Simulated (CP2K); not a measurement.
# AlP (R3m) in CP2K: notebook

The runs below take AlP through band structure, with PBE.

All numbers are computed with CP2K 2026.2; they aren't measurements. Logs are shortened: lines on timing, memory, paths and dates and some standing lists are left out, and cuts for length are marked.

## (1) The cell of the first run

The structure is trigonal, space group R3m (No. 160). Conventional cell: a = 3.854 Å, b = 3.854 Å, c = 9.064 Å, α = 90.00°, β = 90.00°, γ = 120.00°. P (site symmetry 3m) is surrounded by 4 Al at 2.27 to 2.35 Å. Al (site symmetry 3m) has 4 P at 2.27 to 2.35 Å as nearest neighbours.

## (2) Band structure, PBE (strain_c = -0.04)

Input file alp_bands.inp:

```
&GLOBAL
  PROJECT alp_bands
  RUN_TYPE ENERGY_FORCE
  PRINT_LEVEL LOW
&END GLOBAL
&FORCE_EVAL
  METHOD QS
  STRESS_TENSOR ANALYTICAL
  &DFT
    BASIS_SET_FILE_NAME BASIS_MOLOPT_UZH
    POTENTIAL_FILE_NAME POTENTIAL_UZH
    &MGRID
      CUTOFF 450
      REL_CUTOFF 60
      NGRIDS 5
    &END MGRID
    &QS
      METHOD GPW
      EPS_DEFAULT 1.0E-10
    &END QS
    &KPOINTS
      SCHEME MONKHORST-PACK 8 8 8
      GAMMA_CENTERED T
      SYMMETRY T
      SYMMETRY_BACKEND SPGLIB
    &END KPOINTS
    &SCF
      SCF_GUESS ATOMIC
      EPS_SCF 1.0E-6
      MAX_SCF 100
      ADDED_MOS 10
      CHOLESKY OFF
      EPS_EIGVAL 1.0E-7
      &DIAGONALIZATION ON
        ALGORITHM STANDARD
      &END DIAGONALIZATION
      &MIXING ON
        METHOD BROYDEN_MIXING
        ALPHA 0.4
        BETA 1.5
        NBUFFER 8
      &END MIXING
      &SMEAR ON
        METHOD FERMI_DIRAC
        ELECTRONIC_TEMPERATURE [K] 580.226
      &END SMEAR
    &END SCF
    &XC
      &XC_FUNCTIONAL
        &GGA_X_PBE
        &END GGA_X_PBE
        &GGA_C_PBE
        &END GGA_C_PBE
      &END XC_FUNCTIONAL
    &END XC
    &PRINT
      &KPOINTS ON
      &END KPOINTS
      &MULLIKEN ON
      &END MULLIKEN
      &MO ON
        ENERGIES T
        OCCUPATION_NUMBERS T
        &EACH
          QS_SCF 0
        &END EACH
        ADD_LAST NUMERIC
      &END MO
      &BAND_STRUCTURE
        FILE_NAME bands.bs
        ADDED_MOS 4
        &KPOINT_SET
          UNITS B_VECTOR
          NPOINTS 6
          SPECIAL_POINT GAMMA 0.00000000 0.00000000 0.00000000
          SPECIAL_POINT L -0.50000000 -0.50000000 -0.50000000
          SPECIAL_POINT B1 -0.75708912 -0.24291088 -0.50000000
        &END KPOINT_SET
        &KPOINT_SET
          UNITS B_VECTOR
          NPOINTS 6
          SPECIAL_POINT B -0.48582176 -0.24291088 -0.74291088
          SPECIAL_POINT Z 0.00000000 0.00000000 -0.50000000
          SPECIAL_POINT GAMMA 0.00000000 0.00000000 0.00000000
          SPECIAL_POINT X -0.75708912 -0.37854456 -0.37854456
        &END KPOINT_SET
        &KPOINT_SET
          UNITS B_VECTOR
          NPOINTS 6
          SPECIAL_POINT Q -0.62145544 -0.24291088 -0.62145544
          SPECIAL_POINT F -0.50000000 0.00000000 -0.50000000
          SPECIAL_POINT P1 -0.36436632 0.00000000 -0.62145544
          SPECIAL_POINT Z 0.00000000 0.00000000 -0.50000000
        &END KPOINT_SET
        &KPOINT_SET
          UNITS B_VECTOR
          NPOINTS 6
          SPECIAL_POINT L -0.50000000 -0.50000000 -0.50000000
          SPECIAL_POINT P -0.36436632 -0.36436632 -0.74291088
        &END KPOINT_SET
      &END BAND_STRUCTURE
    &END PRINT
  &END DFT
  &SUBSYS
    &CELL
      ABC 3.8544390642 3.8544390643 3.7523579637
      ALPHA_BETA_GAMMA 59.0959261852 59.0959261859 60.0000000005
      PERIODIC XYZ
    &END CELL
    &COORD
      SCALED
      P   0.7500000000 0.7500000000 0.7500000000
      Al  0.0000000000 0.0000000000 0.0000000000
    &END COORD
    &KIND P
      BASIS_SET TZVP-MOLOPT-PBE-GTH-q5
      POTENTIAL GTH-PBE-q5
    &END KIND
    &KIND Al
      BASIS_SET TZVP-MOLOPT-PBE-GTH-q3
      POTENTIAL GTH-PBE-q3
    &END KIND
    &PRINT
      &ATOMIC_COORDINATES ON
      &END ATOMIC_COORDINATES
      &CELL ON
      &END CELL
    &END PRINT
  &END SUBSYS
  &PRINT
    &FORCES ON
    &END FORCES
    &STRESS_TENSOR ON
    &END STRESS_TENSOR
  &END PRINT
&END FORCE_EVAL
```

Potentials or basis: POTENTIAL_UZH P GTH-PBE-q5, Al GTH-PBE-q3; TZVP-MOLOPT-PBE-GTH basis.

The run is started by

```sh
> OMP_NUM_THREADS=1 cp2k.psmp -i alp_bands.inp -o alp_bands.out
```

alp_bands.out:

```text

 CP2K| version string:                                       CP2K version 2026.2
 CP2K| Input file name                                             alp_bands.inp

 GLOBAL| Force Environment number                                              1
 GLOBAL| Basis set file name                                    BASIS_MOLOPT_UZH
 GLOBAL| Potential file name                                       POTENTIAL_UZH
 GLOBAL| MM Potential file name                                     MM_POTENTIAL
 GLOBAL| Coordinate file name                                      __STD_INPUT__
 GLOBAL| Method name                                                        CP2K
 GLOBAL| Project name                                                  alp_bands
 GLOBAL| Run type                                                   ENERGY_FORCE
 GLOBAL| FFT library                                                       FFTW3
 GLOBAL| Diagonalization library                                       ScaLAPACK
 GLOBAL| Cholesky decomposition library                                ScaLAPACK
 GLOBAL| DGEMM library                                                      BLAS
 GLOBAL| Direct generalized diagonalization requested                          F
 GLOBAL| Matrix multiplication library                                 ScaLAPACK
 GLOBAL| Global print level                                                  LOW
 GLOBAL| Total number of message passing processes                             1
 GLOBAL| Number of threads for this process                                    1
 GLOBAL| CPU model name                                                  UNKNOWN

 CELL| Volume [angstrom^3]:                                            38.872260
 CELL| Vector a [angstrom]:       3.854     0.000     0.000   |a| =     3.854439
 CELL| Vector b [angstrom]:       1.927     3.338     0.000   |b| =     3.854439
 CELL| Vector c [angstrom]:       1.927     1.113     3.021   |c| =     3.752358
 CELL| Angle (b,c), alpha [degree]:                                    59.095926
 CELL| Angle (a,c), beta  [degree]:                                    59.095926
 CELL| Angle (a,b), gamma [degree]:                                    60.000000
 CELL| Numerically orthorhombic:                                              NO
 CELL| Periodicity                                                           XYZ

 CELL_REF| Volume [angstrom^3]:                                        38.872260
 CELL_REF| Vector a [angstrom     3.854     0.000     0.000   |a| =     3.854439
 CELL_REF| Vector b [angstrom     1.927     3.338     0.000   |b| =     3.854439
 CELL_REF| Vector c [angstrom     1.927     1.113     3.021   |c| =     3.752358
 CELL_REF| Angle (b,c), alpha [degree]:                                59.095926
 CELL_REF| Angle (a,c), beta  [degree]:                                59.095926
 CELL_REF| Angle (a,b), gamma [degree]:                                60.000000
 CELL_REF| Numerically orthorhombic:                                          NO
 CELL_REF| Periodicity                                                       XYZ

 GENERATE|  Preliminary Number of Bonds generated:                             0
 GENERATE|  Achieved consistency in connectivity generation.

 *******************************************************************************
 *******************************************************************************
 **            Copyright (C) by CP2K developers group (2000-2026)             **
 *******************************************************************************

 TOTAL NUMBERS AND MAXIMUM NUMBERS

  Total number of            - Atomic kinds:                                   2
                             - Atoms:                                          2
                             - Shell sets:                                     2
                             - Shells:                                        14
                             - Primitive Cartesian functions:                  8
                             - Cartesian basis functions:                     36
                             - Spherical basis functions:                     34

  Maximum angular momentum of- Orbital basis functions:                        2
                             - Local part of the GTH pseudopotential:          0
                             - Non-local part of the GTH pseudopotential:      2

 MODULE QUICKSTEP: ATOMIC COORDINATES IN ANGSTROM

   Atom Kind Element         X             Y             Z       Z(eff)     Mass
      1    1 P    15      5.781659      3.338042      2.265938   5.0000  30.9738
      2    2 Al   13      0.000000      0.000000      0.000000   3.0000  26.9815
[... 101 lines left out ...]
     8 Broy./Diag. 0.40E+00    1.9     0.00026280        -8.7045209552 -3.08E-03
     9 Broy./Diag. 0.40E+00    1.9     0.00006315        -8.7048352255 -3.14E-04
    10 Broy./Diag. 0.40E+00    1.9     0.00007811        -8.7048730512 -3.78E-05
    11 Broy./Diag. 0.40E+00    1.9     0.00001232        -8.7047999371  7.31E-05
    12 Broy./Diag. 0.40E+00    1.9     0.00000497        -8.7047723496  2.76E-05
    13 Broy./Diag. 0.40E+00    1.9     0.00000187        -8.7047765389 -4.19E-06
    14 Broy./Diag. 0.40E+00    2.0     0.00000017        -8.7047774613 -9.22E-07

  *** SCF run converged in    14 steps ***

  Electronic density on regular grids:         -8.0000000000        0.0000000000
  Core density on regular grids:                7.9999999985       -0.0000000015
  Total charge density on r-space grids:       -0.0000000015
  Total charge density g-space grids:          -0.0000000015

  Overlap energy of the core charge distribution:               0.00000000003105
  Self energy of the core charge distribution:                -22.03780309675867
  Core Hamiltonian energy:                                      4.82108614336088
  Hartree energy:                                              11.03874210492757
  Exchange-correlation energy:                                 -2.52680261254082
  Electronic entropic energy:                                  -0.00000000029059
  Fermi energy:                                                 0.19445279185953

  Total energy:                                                -8.70477746127057
  Total energy (extrapolated to T->0):                         -8.70477746112527

 MO| EIGENVALUES AND OCCUPATION NUMBERS FOR K POINT 1
 MO|
 MO|  Index      Eigenvalue [a.u.]        Eigenvalue [eV]             Occupation
 MO|      1              -0.218550              -5.947046               2.000000
 MO|      2              -0.019189              -0.522156               2.000000
 MO|      3               0.140926               3.834780               2.000000
 MO|      4               0.142094               3.866562               2.000000
 MO|      5               0.285794               7.776845               0.000000
 MO|      6               0.352295               9.586426               0.000000
 MO|      7               0.369511              10.054918               0.000000
 MO|      8               0.500500              13.619305               0.000000
 MO|      9               0.585363              15.928536               0.000000
 MO|     10               0.598440              16.284388               0.000000
 MO|     11               0.689402              18.759580               0.000000
 MO|     12               0.782994              21.306347               0.000000
 MO|     13               0.783635              21.323790               0.000000
[... 258 lines left out ...]
 MO|      4               0.078592               2.138584               2.000000
 MO|      5               0.288082               7.839117               0.000000
 MO|      6               0.375128              10.207749               0.000000
 MO|      7               0.416094              11.322491               0.000000
 MO|      8               0.510717              13.897316               0.000000
 MO|      9               0.533129              14.507171               0.000000
 MO|     10               0.654405              17.807277               0.000000
 MO|     11               0.731662              19.909527               0.000000
 MO|     12               0.829264              22.565413               0.000000
 MO|     13               0.879265              23.926017               0.000000
 MO|     14               0.919732              25.027174               0.000000
 MO| Sum:                                                               8.000000
 MO| E(Fermi):            0.194453 a.u.          5.291330 eV
 MO| Band gap:            0.209491 a.u.          5.700533 eV

 [... the levels of further k-points ...]

 !-----------------------------------------------------------------------------!
                     Mulliken Population Analysis

 #  Atom  Element  Kind  Atomic population                           Net charge
       1     P        1          5.566482                             -0.566482
       2     Al       2          2.433518                              0.566482
 # Total charge                              8.000000                 -0.000000

 !-----------------------------------------------------------------------------!

 KPOINTS| Band Structure Calculation
 KPOINTS| Number of k-point sets                                               4
 KPOINTS| Number of added MOs/bands                                            4
 KPOINTS| Number of k-points in set    1                                      13
 KPOINTS| In units of b-vector [2pi/Bohr]
 KPOINTS| Special point     1       GAMMA     0.000000     0.000000     0.000000
 KPOINTS| Special point     2           L    -0.500000    -0.500000    -0.500000
 KPOINTS| Special point     3          B1    -0.757089    -0.242911    -0.500000
 KPOINTS| Number of k-points in set    2                                      19
 KPOINTS| In units of b-vector [2pi/Bohr]
 KPOINTS| Special point     1           B    -0.485822    -0.242911    -0.742911
 KPOINTS| Special point     2           Z     0.000000     0.000000    -0.500000
 KPOINTS| Special point     3       GAMMA     0.000000     0.000000     0.000000
 KPOINTS| Special point     4           X    -0.757089    -0.378545    -0.378545
 KPOINTS| Number of k-points in set    3                                      19
 KPOINTS| In units of b-vector [2pi/Bohr]
 KPOINTS| Special point     1           Q    -0.621455    -0.242911    -0.621455
 KPOINTS| Special point     2           F    -0.500000     0.000000    -0.500000
 KPOINTS| Special point     3          P1    -0.364366     0.000000    -0.621455
 KPOINTS| Special point     4           Z     0.000000     0.000000    -0.500000
 KPOINTS| Number of k-points in set    4                                       7
 KPOINTS| In units of b-vector [2pi/Bohr]
 KPOINTS| Special point     1           L    -0.500000    -0.500000    -0.500000
 KPOINTS| Special point     2           P    -0.364366    -0.364366    -0.742911

 ENERGY| Total FORCE_EVAL ( QS ) energy [hartree]             -8.704777623957060

 FORCES| Atomic forces [hartree/bohr]
 FORCES|   Atom     x               y               z               |f|
 FORCES|      1 -9.98589134E-10  1.61763915E-07  1.08300128E-02   1.08300128E-02
 FORCES|      2 -3.16938613E-09 -1.64261138E-07 -1.08302465E-02   1.08302465E-02
 FORCES| Sum    -4.16797526E-09 -2.49722203E-09 -2.33729806E-07
 FORCES| Total atomic force                                       2.33780304E-07

 STRESS| Analytical stress tensor [bar]
 STRESS|                        x                   y                   z
 STRESS|      x        4.12280033646E+04   2.57535602641E-02   6.00514421790E-02
 STRESS|      y        2.57535602641E-02   4.12285015401E+04  -9.54843706496E-01
 STRESS|      z        6.00514421790E-02  -9.54843706496E-01   1.30242707043E+05
 STRESS| 1/3 Trace                                             7.08997373160E+04
 STRESS| Determinant                                           2.21382489850E+14

 STRESS| Eigenvectors and eigenvalues of the analytical stress tensor [bar]
 STRESS|                        1                   2                   3
 STRESS| Eigenvalues   4.12280020367E+04   4.12285028578E+04   1.30242707053E+05
 STRESS|      x           0.998673512944      0.051489946050      0.000000674621
 STRESS|      y          -0.051489946040      0.998673512887     -0.000010726869
 STRESS|      z          -0.000001226052      0.000010677903      0.999999999942
```

It took 31 s on 1 thread of Arm Neoverse V1, shared host; peak memory 0.26 GiB.

Results:

* Free energy: -236.8690 eV
* Pressure: 7.1 GPa
* Largest force: 0.557 eV/Å
* Band gap on the k mesh: 1.43 eV, indirect (least direct gap 3.47 eV)
* Band gap along the path: 1.43 eV, indirect (least direct gap 3.47 eV)
* Mulliken charges: P -0.57; Al +0.57 e

Forces on the atoms (eV/Å):
```
P    0.000  0.000  0.557
Al   0.000  0.000 -0.557
```

Stress tensor (GPa, compression positive):
```
 4.12  0.00  0.00
 0.00  4.12  0.00
 0.00  0.00 13.02
```

Levels at the corners of the path, in eV from the valence-band top:
| point | band 2 | band 3 | band 4 | band 5 | band 6 | band 7 |
| --- | --- | --- | --- | --- | --- | --- |
| Γ | -0.15 | -0.15 | 0.00 | 3.47 | 4.38 | 4.38 |
| L | -5.86 | -0.83 | -0.82 | 3.05 | 4.88 | 5.34 |
| B1 | -5.14 | -3.45 | -3.06 | 4.32 | 6.04 | 6.60 |
| B | -5.14 | -3.45 | -3.06 | 4.32 | 6.04 | 6.60 |
| Z | -5.83 | -1.06 | -1.06 | 2.60 | 4.86 | 4.86 |
| Γ | -0.15 | -0.15 | 0.00 | 3.47 | 4.38 | 4.38 |
| X | -5.28 | -3.71 | -1.80 | 2.51 | 4.99 | 9.02 |
| Q | -5.28 | -3.71 | -1.80 | 2.51 | 4.99 | 9.02 |
| F | -5.58 | -2.43 | -2.14 | 1.43 | 2.54 | 11.32 |
| P1 | -5.25 | -3.70 | -2.00 | 2.30 | 5.74 | 8.78 |
| Z | -5.83 | -1.06 | -1.06 | 2.60 | 4.86 | 4.86 |
| L | -5.86 | -0.83 | -0.82 | 3.05 | 4.88 | 5.34 |
| P | -5.25 | -3.70 | -2.00 | 2.30 | 5.74 | 8.78 |

Caveat: Mulliken charges move with the basis; the basis of atomic orbitals isn't converged, which shifts pressures, moduli and gaps.

[end of part 1 of 2]
